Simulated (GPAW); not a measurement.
MgBr2:

```
Br Mg
1.0
     3.81000    0.00000    0.00000
    -1.90500    3.29956    0.00000
     0.00000    0.00000    6.26000
Br Mg
2 1
Direct
  0.66667 0.33333 0.75000
  0.33333 0.66667 0.25000
  0.00000 0.00000 0.00000
```

Base run:

| Property | Result |
| --- | --- |
| Program | GPAW 26.7.0 |
| Functional | PBEsol |
| Potentials or basis | PAW data sets generated in the run's folder for this functional |
| Cutoff | 800 eV |
| Basis | pw |
| k mesh | 7 × 7 × 4 |
| Occupations | fermi-dirac, width 0.05 eV |
| Spin | no spin polarisation |

Its results: band gap on the k mesh 4.13 eV, direct; pressure -0.9 GPa; largest force 0.398 eV/Å.

Q: The run is repeated on the same cell with these changes: functional from PBEsol to LDA; potentials or basis from PAW data sets generated in the run's folder for this functional to the program's PAW data sets (release 1.2.1) made for this functional. What comes out?

A: Band gap on the k mesh 3.94 eV, direct; pressure -2.6 GPa; largest force 0.491 eV/Å.

Caveats: the cell's inner coordinates are idealised or old, which leaves forces on the atoms; this functional lacks dispersion, which binds the layers, so the pressure and a relaxed spacing across them are unreliable (some runs).

Wall times with 3 atoms in the input: PBEsol band structure, 53 s; LDA band structure, 54 s. They ran on one thread of Intel Xeon 6975P-C (Granite Rapids). This isn't a like-for-like benchmark. The hosts were shared, so the times are rough.
